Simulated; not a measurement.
Runs of the program on SnS. Symmetry: F-43m, No. 216, cubic system. The conventional cell has a = 6.530 Å, b = 6.530 Å, c = 6.530 Å, α = 90.00°, β = 90.00°, γ = 90.00°. Around Sn (site symmetry -43m) lie 4 S at 2.83 Å. S (site symmetry -43m) is surrounded by 4 Sn at 2.83 Å. Measurements of this composition are mostly on another form, of space group No. 62.

| task | level | spin | cell | k mesh | cutoff (eV) | points for each segment of the path | mesh quality | gap on the mesh (eV) | pressure (GPa) | relaxed volume (Å³/atom) |
| --- | --- | --- | --- | --- | --- | --- | --- | --- | --- | --- |
| band structure | r2SCAN50 | off | as given | 4 × 4 × 4 | 500 | 4 | not flagged | 2.24 | -1.2 | - |
| band structure | B3LYP | off | as given | 4 × 4 × 4 | 420 | 4 | not flagged | (a) | 1.0 | - |
| relaxation of cell and atoms | HSE03 | off | relaxed | 4 × 4 × 4 | 420 | - | not flagged | 0.36 | 0.0 | (b) |
| band structure | r2SCANh | off | as given | 4 × 4 × 4 | 500 | 4 | not flagged | 0.61 | -1.0 | - |
| band structure | PBE0 | off | as given | 4 × 4 × 4 | 420 | 4 | not flagged | (d) | -0.7 | - |
| single point | PBE0 | SOC, no magnetisation | as given | 3 × 3 × 3 | 420 | - | coarse | 1.98 | -1.4 | - |
| relaxation of cell and atoms | HSE06 | off | relaxed | 4 × 4 × 4 | 420 | - | not flagged | 0.48 | 0.0 | 34.14 |
| band structure | PBEsol0 | off | as given | 4 × 4 × 4 | 420 | 4 | not flagged | 1.10 | (c) | - |

Alike in all rows: potentials or basis built-in PAW; smearing fermi-dirac 0.05 eV.

Q: Estimate the missing entries.

A: (a) 1.05; (b) 34.13; (c) -1.9; (d) 1.18.

Caveats: some runs use coarse meshes; the PAW data sets come from PBE, with cores solved anew for the run's functional, which leaves a small shift of forces and pressure; spin-orbit coupling is left out, which moves the levels of the heavy elements (some runs); the thresholds are loose for stress (some runs); the plane-wave basis is chosen anew once the cell has moved, so the energies of steps on either side of that aren't comparable (some runs); odd divisions of the mesh miss points on the zone boundary, where band edges often lie, so the gap on the mesh can be too wide (some runs).

A k mesh can miss the band edges, and rows without SOC leave out spin-orbit coupling on Sn.

Time and hardware: 8 timed runs behind this (inputs of 2 atoms) took 30 s to 1.8 min of wall time each (median 42 s), on 2 threads of AMD EPYC 7R13 (Zen 3) or Arm Neoverse V1, plus one NVIDIA H100 GPU for 6 of the runs. Among them: PBE0 single point with spin-orbit coupling, 30 s on 2 threads; PBE0 band structure, 40 s on one NVIDIA H100 GPU, with 2 threads; HSE06 cell relaxation, 42 s on one NVIDIA H100 GPU, with 2 threads; B3LYP band structure, 42 s on one NVIDIA H100 GPU, with 2 threads; r2SCANh band structure, 63 s on one NVIDIA H100 GPU, with 2 threads; PBEsol0 band structure, 1.8 min on 2 threads. This isn't a like-for-like benchmark. The hosts were shared with other jobs. The program was a development build.
